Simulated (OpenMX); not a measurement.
The system is Mg2Ge.

```xyz
3
Lattice="0.0000 3.1890 3.1890 3.1890 0.0000 3.1890 3.1890 3.1890 0.0000" Properties=species:S:1:pos:R:3 pbc="T T T"
Ge    0.0000    0.0000    0.0000
Mg    4.7835    4.7835    4.7835
Mg    1.5945    1.5945    1.5945
```

Base run:

| Quantity | Value |
| --- | --- |
| Program | OpenMX 3.8.5 |
| Functional | PBE |
| Potentials or basis | OpenMX 2013 PBE set, Ge7.0-s3p2d2, Mg7.0-s3p2d1, grid cutoff 500 Ry |
| k mesh | 5 × 5 × 5 |
| Occupations | fermi-dirac, width 0.05 eV |
| Spin | non-collinear spin, zero start, spin-orbit coupling |
| Starting moments | [[0.0, 0.0, 0.0], [0.0, 0.0, 0.0], [0.0, 0.0, 0.0]] μB |

Its results: band gap on the k mesh 0.35 eV, indirect (least direct gap 1.13 eV); net moment 0.00 μB per cell.

Task: The run is repeated on the same cell with these changes: spin from non-collinear spin, zero start, spin-orbit coupling to non-collinear spin, zero start. What comes out?

Result: Band gap on the k mesh 0.41 eV, indirect (least direct gap 1.20 eV); net moment 0.00 μB per cell.

Spin-orbit coupling splits the band edges, which narrows the gap.

Caveats: the mesh misses the band edges, which the band path finds closer together; the basis of atomic orbitals isn't converged, which shifts pressures, moduli and gaps; total energies with and without spin-orbit coupling shouldn't be compared in this program (some runs).

Wall-clock times with 3 atoms in the input: PBE band structure, 2.8 min; PBE band structure with spin-orbit coupling, 2.9 min. They ran on one thread of Arm Neoverse V1. Launch command: `openmx Mg2Ge.dat -nt 1 > Mg2Ge.std`. Each time covers all that its run computed. The hosts were shared with other jobs, which can slow a run.
